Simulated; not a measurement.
The calculation used DFT PBE, scalar-relativistic, plane waves, PAW. Settings: cutoff 420 eV, Γ-centred meshes spaced at most about 0.3 Å⁻¹ (2π included), Gaussian smearing. No spin polarisation.

These are static total energies at zero pressure.

Compare these two cells of BeI₂, each relaxed at this level.

A.

```
CELL_PARAMETERS angstrom
-3.41341 6.26152 3.06506
3.41341 -6.26152 3.06506
3.41341 6.26152 -3.06506
ATOMIC_POSITIONS crystal
Be 0.25000 0.25000 0.00000
Be 0.75000 0.75000 0.00000
I 0.60625 0.30514 0.91140
I 0.10625 0.19486 0.30111
I 0.89375 0.80514 0.69889
I 0.39375 0.69486 0.08860
```

B.

```
CELL_PARAMETERS angstrom
3.94138 0.00000 0.00000
0.00000 3.94138 0.00000
0.00000 0.00000 14.33670
ATOMIC_POSITIONS crystal
Be 0.00000 0.00000 0.00000
Be 0.50000 0.50000 0.50000
I 0.00000 0.50000 0.10153
I 0.00000 0.50000 0.60153
I 0.50000 0.00000 0.39847
I 0.50000 0.00000 0.89847
```

**Question.** Which is lower in energy, and by how much?

**Answer.** A is lower, by 49 meV/atom. A has space group Ibam (No. 72), 43.7 Å³/atom and a gap of 4.20 eV on its mesh; B has space group P4_2/nmc (No. 137), 37.1 Å³/atom and a gap of 3.14 eV. Counting I atoms around Be (those within 1.25 times the shortest such distance or 1.15 times the sum of covalent radii, 1.27 where that leaves under three), A and B both have Be 4. Origin: A, reached from a Materials Project cell; B, invented.

Weakly bound directions are ill-defined at this level, which has no dispersion term (Ibam, P4_2/nmc), and this can change margins and order among such cells. These runs have no spin–orbit coupling, which can matter for I. Kohn–Sham gaps at this level usually fall short of measured ones. The missing spin–orbit coupling can work the other way here. Cells relaxed within their symmetry can be saddle points.
